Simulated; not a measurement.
Crystal: GaP.

```
CELL_PARAMETERS angstrom
3.84172 0.00000 0.00000
-1.92086 3.32703 0.00000
0.00000 0.00000 6.33293
ATOMIC_POSITIONS crystal
Ga 0.33333 0.66667 0.00005
Ga 0.66667 0.33333 0.50005
P 0.33333 0.66667 0.37395
P 0.66667 0.33333 0.87395
```

Measurements of this composition are mostly on another form, of space group No. 216.

| Quantity | Value |
| --- | --- |
| Program | unnamed code |
| Task | relaxation of cell and atoms |
| Functional | B3LYP5 |
| Potentials or basis | built-in PAW |
| Cutoff | 420 eV (not typed: the program's choice for these potentials) |
| k mesh | 4 × 4 × 2 |
| Occupations | fermi-dirac, width 0.05 eV |
| Spin | no spin polarisation |

At the start: volume 20.24 Å³/atom.

**Question.** How do energy, volume and symmetry change on relaxing?

**Answer.** It ends after 6 steps and the volume is 21.23 Å³/atom (+4.9 %); space group P6_3mc (No. 186, to 0.05 Å).

Step by step:
```tsv
step	energy change (eV)	largest force (eV/Å)	volume (Å³)
1	0.0000	0.0110	80.94
2	-0.0451	0.0391	83.85
3	-0.0481	0.0094	84.90
4	-0.0483	0.0126	84.91
5	-0.0484	0.0040	84.91
6	-0.0499	0.0041	84.91
```

Final structure:
```xyz
4
Lattice="3.9103 0.0000 0.0000 -1.9551 3.3864 0.0000 0.0000 0.0000 6.4126" Properties=species:S:1:pos:R:3 pbc="T T T"
Ga    0.0000    2.2576   -0.0013
Ga    1.9551    1.1288    3.2050
P     0.0000    2.2576    2.3996
P     1.9551    1.1288    5.6059
```

Caveat: the k mesh is coarse (spacing up to 0.50 Å⁻¹), so the values aren't converged, least of all with exact exchange; the plane-wave basis is chosen anew once the cell has moved, so the energies of steps on either side of that aren't comparable; the PAW data sets come from PBE, with cores solved anew for the run's functional, which leaves a small shift of forces and pressure.

Run time: the B3LYP5 cell relaxation behind this (4 atoms in its input) took 4 min of wall time on 2 threads of Intel Xeon at 2.5 GHz (Skylake/Cascade Lake), with a peak memory of 0.87 GiB. Command: `dft run input.yaml --threads 2 --pin off --max-ram 5632MiB --backend cpu --events-out ev --progress --plain --runs-dir out`. The host was shared, and the program was a development build.
